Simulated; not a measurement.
## YbP under changes of volume

One of the cells (21.387 Å³/atom); the others are scaled copies at fixed shape and fractional positions:

```xyz
2
Lattice="0.0000 2.7757 2.7757 2.7757 0.0000 2.7757 2.7757 2.7757 0.0000" Properties=species:S:1:pos:R:3 pbc="T T T"
Yb    2.7757    2.7757    2.7757
P     0.0000    0.0000    0.0000
```

```yaml
Program: an electronic-structure code
Functional: PBEsol
Potentials_or_basis: built-in PAW
Cutoff: "420 eV (not typed: the program's choice for these potentials)"
k_mesh: 8 × 8 × 8
Occupations: fermi-dirac, width 0.05 eV
Spin: collinear spin, ferromagnetic start
Starting_moments: "[1.0, 0.0] μB"
```

| volume (Å³/atom) | energy over the lowest point (meV/atom) | pressure (GPa) |
| --- | --- | --- |
| 20.103 | 8.82 | 3.4 |
| 20.531 | 2.19 | 1.7 |
| 20.959 | 0.00 | 0.1 |
| 21.387 | 1.81 | -1.3 |
| 21.814 | 7.24 | -2.6 |
| 22.242 | ? | ? |
| 22.670 | 27.64 | -4.9 |

Question: What does the run at 22.242 Å³/atom give?

Answer: Energy over the lowest point 15.96 meV/atom; pressure -3.8 GPa.

Worked out: A Birch-Murnaghan fit of order 3 (a polynomial in V^(-2/3)) to the other rows has its minimum at 20.97 Å³/atom with B0 = V·E''(V) = 73 GPa and B' = 3.9. It gives 15.95 meV/atom at 22.242 Å³/atom, against the run's 15.96, and -dE/dV = -3.8 GPa, against -3.8.

Energies are extrapolated to zero smearing.

Caveats: without U or exact exchange the f levels are misplaced, which can close gaps and shift moments and volumes; the PAW data sets come from PBE, with cores solved anew for the run's functional, which leaves a small shift of forces and pressure; the starting moments weren't kept.

Timing: 7 timed runs behind this (PBEsol single point; inputs of 2 atoms) took 3.4 to 4.4 s of wall time each (median 4 s), on 2 threads of Intel Xeon Platinum 8259CL (Skylake/Cascade Lake). Launch command: `dft run input.yaml --threads 2 --pin off --max-ram 5632MiB --backend cpu --events-out ev --progress --plain --runs-dir out`. The hosts were shared with other jobs. The program was a development build.
